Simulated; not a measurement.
PtRh:

```
Pt Rh
1.0
     1.37026    0.79112    4.47624
    -1.37026    0.79112    4.47624
     0.00000   -1.58224    4.47624
Pt Rh
1 1
Cartesian
  0.0000 0.0000 0.0000
  0.0000 0.0000 6.7144
```

The cell comes from a database or a generator and needn't be the stable form of this composition.

| Property | Result |
| --- | --- |
| Program | unnamed code |
| Task | relaxation of cell and atoms |
| Functional | PBEsol0 |
| Potentials or basis | built-in PAW |
| Cutoff | 420 eV (not typed: the program's choice for these potentials) |
| k mesh | 6 × 6 × 6 |
| Occupations | fermi-dirac, width 0.05 eV |
| Spin | no spin polarisation |

At the start: volume 14.56 Å³/atom.

Task: How do energy, volume and symmetry change on relaxing?

Result: It ends after 4 steps and the volume is 13.92 Å³/atom (-4.4 %); space group R-3m (No. 166, to 0.05 Å).

The path:
| step | energy change (eV) | largest force (eV/Å) | volume (Å³) |
| --- | --- | --- | --- |
| 1 | 0.0000 | 0.0000 | 29.11 |
| 2 | -0.0531 | 0.0000 | 28.00 |
| 3 | -0.0541 | 0.0000 | 27.84 |
| 4 | -0.0533 | 0.0000 | 27.84 |

Final structure:
```xyz
2
Lattice="1.3526 0.7809 4.3928 -1.3526 0.7809 4.3928 0.0000 -1.5618 4.3928" Properties=species:S:1:pos:R:3 pbc="T T T"
Pt    0.0000    0.0000    0.0000
Rh    0.0000    0.0000    6.5892
```

Caveat: the k mesh is coarse (spacing up to 0.45 Å⁻¹), so the values aren't converged, least of all with exact exchange; the plane-wave basis is chosen anew once the cell has moved, so the energies of steps on either side of that aren't comparable; the PAW data sets come from PBE, with cores solved anew for the run's functional, which leaves a small shift of forces and pressure.

Time and hardware: the PBEsol0 cell relaxation behind this (2 atoms in its input) took 1.8 min of wall time on one NVIDIA H100 GPU, with 2 threads of AMD EPYC 7R13 (Zen 3). The host was shared, and the program was a development build.
